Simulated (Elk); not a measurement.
## Core levels of Cd

```
Cd
1.0
     1.60803    0.92840    2.44929
    -1.60803    0.92840    2.44929
     0.00000   -1.85679    2.44929
Cd
1
Direct
  0.00000 0.00000 0.00000
```

Structure from Materials Project entry mp-1183542 (possibly hypothetical), not relaxed further.

Method: DFT, PBE, all-electron APW+lo, Dirac cores, scalar-relativistic bands (Elk 11.2.3 with local patches).

Settings: a Γ-centred 11×11×11 k mesh, Fermi–Dirac smearing of 0.0544 eV, R·Kmax = 8 on the mean sphere radius, lmax = 10, no spin polarisation; no run of a second program bears this one out, and levels, gaps and moments can depend on Elk's basis and start.

Levels are Kohn–Sham eigenvalues in eV below the Fermi level. Cores are solved by the Dirac equation on point nuclei, without Breit or QED terms; the bands are scalar-relativistic. These are initial-state values: measured binding energies are usually larger (except deep s levels of the heaviest atoms), while splittings and shifts carry over better.

Cd (sphere radius 2.60 bohr, 46.63 e inside): 1s 26507.2, 2s 3931.9, 2p1/2 3660.1, 2p3/2 3467.7, 3s 730.55, 3p1/2 621.65, 3p3/2 587.27, 3d3/2 394.63, 3d5/2 387.64, 4s 102.93

Question: What are the spin–orbit splittings of the core shells of Cd?

Answer: 2p 192.4 eV, 3p 34.4 eV, 3d 7.0 eV.

Shifts from these values (positive: deeper below the Fermi level) under changes of the run:

```json
{"change": "volume scaled by 0.97", "Cd 1s (eV)": "+0.07", "Cd 4s (eV)": "+0.07"}
{"change": "volume scaled by 0.94", "Cd 1s (eV)": "+0.14", "Cd 4s (eV)": "+0.16"}
{"change": "volume scaled by 0.98", "Cd 1s (eV)": "+0.04", "Cd 4s (eV)": "+0.05"}
{"change": "volume scaled by 1.01", "Cd 1s (eV)": "-0.02", "Cd 4s (eV)": "-0.02"}
{"change": "volume scaled by 1.04", "Cd 1s (eV)": "-0.08", "Cd 4s (eV)": "-0.09"}
{"change": "volume scaled by 0.96", "Cd 1s (eV)": "+0.09", "Cd 4s (eV)": "+0.10"}
{"change": "volume scaled by 0.99", "Cd 1s (eV)": "+0.02", "Cd 4s (eV)": "+0.02"}
{"change": "volume scaled by 1.02", "Cd 1s (eV)": "-0.04", "Cd 4s (eV)": "-0.05"}
{"change": "volume scaled by 1.06", "Cd 1s (eV)": "-0.12", "Cd 4s (eV)": "-0.13"}
```

Run times: 10 timed runs behind this needed 18 to 37 s of wall time each (median 19 s), on one thread of Arm Neoverse N1 or Intel Xeon Platinum 8488C (Sapphire Rapids), where recorded. Some hosts were shared with other jobs.
